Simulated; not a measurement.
Space group P4/nmm:1 (No. 129). a = 3.636 Å, b = 3.636 Å, c = 7.993 Å, α = 90.00°, β = 90.00°, γ = 90.00°
```tsv
atom	site	symmetry	x	y	z
Hf	2c	4mm	0.0000	0.5000	0.2748
Ge	2a	-4m2	0.0000	0.0000	0.0000
S	2c	4mm	0.0000	0.5000	0.6195
```

Equation of state of this HfGeS structure (not necessarily the ground state), with shape and atoms relaxed at each volume where symmetry leaves them free. It has no gap at any of these volumes. Method: DFT PBE, scalar-relativistic, plane waves, PAW.

Settings: cutoff 420 eV, Γ-centred mesh 10×10×6 on the computed 6-atom cell, Gaussian smearing of 0.10 eV; no spin polarisation.

```
V (Å³/atom) E − E(largest V) (meV/atom) P (GPa)
     15.497                        65.45    20.84
     16.025                         7.83    14.29
     16.554                       -29.86     8.73
     17.082                       -50.61     4.01
     17.610                       -57.02     0.00
     18.139                       -51.22    -3.41
     18.667                       -35.04    -6.31
     19.371                         0.00    -9.51
```

Question: Fit a third-order Birch–Murnaghan equation to E(V).

Answer: V0 = 17.61 Å³/atom, B0 = 123 GPa, B0' = 4.4.

Spin-orbit coupling is left out, which matters for the bands of heavy elements.

Wall time of the runs with 6 atoms in the input, where recorded: PBE cell relaxation, 32 s on 4 threads of Intel Xeon Platinum 8559C (Emerald Rapids); PBE fixed-volume relaxation (7 runs), 69 s to 2.6 min each on one thread (processor not recorded). This isn't a like-for-like benchmark. Some hosts were shared, and the program was a development build.
